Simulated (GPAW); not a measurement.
Runs of GPAW 26.7.0 on HgSe. It takes space group F-43m (No. 216, cubic). Conventional cell: a = 6.078 Å, b = 6.078 Å, c = 6.078 Å, α = 90.00°, β = 90.00°, γ = 90.00°. Around Hg (site symmetry -43m) lie 4 Se at 2.63 Å. Around Se (site symmetry -43m) lie 4 Hg at 2.63 Å. 

| task | level | cell | k mesh | cutoff (eV) | smearing | kernel | eta | response ecut | domega0 | eigensolver | gap on the mesh (eV) | pressure (GPa) |
| --- | --- | --- | --- | --- | --- | --- | --- | --- | --- | --- | --- | --- |
| energy-loss spectrum | BLYP | as given | 6 × 6 × 6 | 500 | fermi-dirac 0.05 eV | RPA | 0.2 eV | 40 eV | 0.1 eV | davidson niter=2 | none | - |
| optical spectrum | BLYP | as given | 6 × 6 × 6 | 500 | fermi-dirac 0.05 eV | RPA | 0.1 eV | 40 eV | 0.05 eV | davidson niter=2 | none | - |
| single point | PBEsol | the cell as VASP's run set it | 8 × 8 × 8 | 600 | gaussian 0.05 eV | - | - | - | - | - | none | 1.9 |
| single point | BLYP | as given | 6 × 6 × 6 | 500 | fermi-dirac 0.05 eV | - | - | - | - | davidson niter=2 | none | (a) |

Alike in all rows: potentials or basis PAW data sets generated in the run's folder for this functional, pw; no spin polarisation.

**Question.** Estimate the missing entries.

**Answer.** (a) 8.6.

Caveats: the highest transitions drop out of the frequency grid (some runs); the Lanczos chain is short for so many electrons, so humps in the spectrum may be artefacts (some runs); the intraband term hangs on this k mesh (some runs); the long-wavelength limit can be off by several per cent where d states take part (some runs); independent-particle spectra lack excitons (some runs); the cutoff is short for stress and forces, so pressures can be off by a GPa or more (some runs).

A k mesh can miss the band edges, and the runs leave out spin-orbit coupling on Hg, Se.

A gap of «none» marks a metal or a gap under the smearing width.

Runs at the PBE level aren't shown here.

Time and hardware: 4 timed runs behind this (inputs of 2 atoms) took 12 s to 9.9 min of wall time each, on one thread of Arm Neoverse V1 or Arm Neoverse V2. Of these: BLYP single point, 12 s; PBEsol single point, 24 s. This isn't a like-for-like benchmark. The hosts were shared, so the times are rough.
